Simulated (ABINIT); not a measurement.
AlIr: band structure with PBEsol

The system is AlIr.

```
CELL_PARAMETERS angstrom
2.99455 0.00000 0.00000
0.00000 2.99455 0.00000
0.00000 0.00000 2.99455
ATOMIC_POSITIONS crystal
Ir 0.50000 0.50000 0.50000
Al 0.00000 0.00000 0.00000
```

The cell comes from a database or a generator and needn't be the stable form of this composition.

```json
{
 "Program": "ABINIT 10.8.3 (patched build)",
 "Task": "band structure",
 "Functional": "PBEsol",
 "Potentials or basis": "JTH PAW PBE v2.0",
 "Cutoff": "435 eV",
 "k mesh": "9 × 9 × 9",
 "Occupations": "fermi-dirac, width 0.05 eV",
 "Spin": "no spin polarisation",
 "Fine-grid cutoff": "870.764 eV"
}
```

```yaml
Pressure: -0.9 GPa
Band_gap_on_the_k_mesh: none (metal or under the smearing width)
Valence_electrons_inside_the_program's_atomic_spheres: Ir 13.68; Al 0.82
```

Levels at the corners of the path, in eV from the Fermi level:
```csv
point,band 5,band 6,band 7,band 8,band 9,band 10,band 11,band 12,band 13,band 14
Γ,-5.80,-5.80,-1.73,-1.73,-1.73,4.28,4.28,4.28,4.75,9.99
X,-7.24,-5.02,-3.67,-3.67,-1.45,0.30,4.70,5.96,9.17,9.17
M,-5.70,-3.21,-3.21,-3.21,-3.21,-0.20,2.24,4.72,5.20,9.03
Γ,-5.80,-5.80,-1.73,-1.73,-1.73,4.28,4.28,4.28,4.75,9.99
R,-6.72,-6.72,-0.09,-0.09,1.07,2.06,2.06,2.06,4.63,6.59
X,-7.24,-5.02,-3.67,-3.67,-1.45,0.30,4.70,5.96,9.17,9.17
```

It took 25 s on 1 thread of AMD EPYC 7R43 64-Core Processor (Zen 3) (shared host), peak memory 0.1 GiB.

Caveat: the PAW data sets were made with another functional, which shifts forces and pressure a little; spin-orbit coupling is left out, which moves the levels of the heavy elements.
